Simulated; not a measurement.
Crystal: Si.

```
CELL_PARAMETERS angstrom
-3.32544 3.32544 1.92239
3.32544 -3.32544 1.92239
3.32544 3.32544 -1.92239
ATOMIC_POSITIONS crystal
Si 0.82120 0.17880 0.00000
Si 0.17880 0.82120 0.00000
Si 0.82120 0.82120 0.64240
Si 0.17880 0.17880 0.35760
```

This isn't the form of Si at room conditions, which is diamond.

Base run:

- Program: an electronic-structure code
- Functional: PBE0
- Potentials or basis: built-in PAW
- Cutoff: 420 eV (not typed: the program's choice for these potentials)
- k mesh: 6 × 6 × 6
- Occupations: fermi-dirac, width 0.05 eV
- Spin: no spin polarisation

Its results: band gap on the k mesh 1.43 eV, indirect (least direct gap 1.59 eV); pressure -0.2 GPa; largest force 0.028 eV/Å.

The run is repeated on the same cell with these changes: functional from PBE0 to HSE06. What comes out?

Band gap on the k mesh 0.79 eV, indirect (least direct gap 0.94 eV); pressure 0.0 GPa; largest force 0.023 eV/Å.

Caveats: the PAW data sets come from PBE, with cores solved anew for the run's functional, which leaves a small shift of forces and pressure; the thresholds are loose for stress.

Wall time of the runs with 4 atoms in the input: PBE0 single point, 22 s; HSE06 band structure, 81 s. They ran on one NVIDIA H100 GPU, with 2 threads of AMD EPYC 7R13 (Zen 3). Each time covers all that its run computed. The hosts were shared, so the times are rough. The program was a development build.
